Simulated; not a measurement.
## TlIO3: what symmetry allows forces and stress to be

```
CELL_PARAMETERS angstrom
3.22146 1.87835 2.80874
-3.22146 1.87835 2.80874
0.00000 -3.79979 2.83827
ATOMIC_POSITIONS crystal
Tl 0.00971 0.00971 0.99835
I 0.48950 0.48950 0.48576
O 0.92876 0.45516 0.46789
O 0.45516 0.92876 0.46789
O 0.45457 0.45457 0.91781
```

Method: DFT PBE, scalar-relativistic, plane waves, PAW.

Cutoff 420 eV; k points 6×6×6 on the computed 5-atom cell (Γ-centred); Gaussian smearing, width 0.02 eV; no spin polarisation.

This distorted cell has space group Cm, with 2 operations.

Task: Without a calculation: in which directions can each atom feel a force?

Result: A force must be left unchanged by every operation that keeps its atom in place, so it lies in the space that those operations leave fixed. Atoms that the group maps onto each other feel forces of one size.
```
atom site symmetry operations at the site equivalent to atom allowed force (Cartesian)
 Tl1              m                       2                   1  in the plane normal to (1.00, 0.00, 0.00)
  I2              m                       2                   2  in the plane normal to (1.00, 0.00, 0.00)
  O3              1                       1                   3                              any direction
  O4              1                       1                   3                              any direction
  O5              m                       2                   5  in the plane normal to (1.00, 0.00, 0.00)
```

That leaves 9 independent force components of 15, tied by 2 conditions that the forces sum to zero, so 7 remain. A relaxation in this cell that keeps the symmetry moves the atoms in these directions alone.

Task: And the stress tensor?

Result: It must be invariant under the point group, which leaves 4 independent components: xz, xy vanish.

Task: Do the computed values obey this?

Result: Yes. Forces (eV/Å):
```
Tl1  0.000  0.048  0.035
I2   0.000 -0.358  5.059
O3  -1.862 -0.938 -1.721
O4   1.862 -0.938 -1.721
O5   0.000  2.185 -1.653
```

Stress (GPa, compression positive, xx yy zz yz xz xy): -11.70 -11.60 -11.65 0.28 0.00 0.00. The program imposes the same operations on density, forces and stress, so this confirms the analysis and is no independent test of the calculation.

Spin–orbit coupling is left out, which can shift energies with elements as heavy as these.

Run time: the PBE single point behind this (5 atoms in its input) took 34 s of wall time on one thread (processor not recorded). The program was a development build.
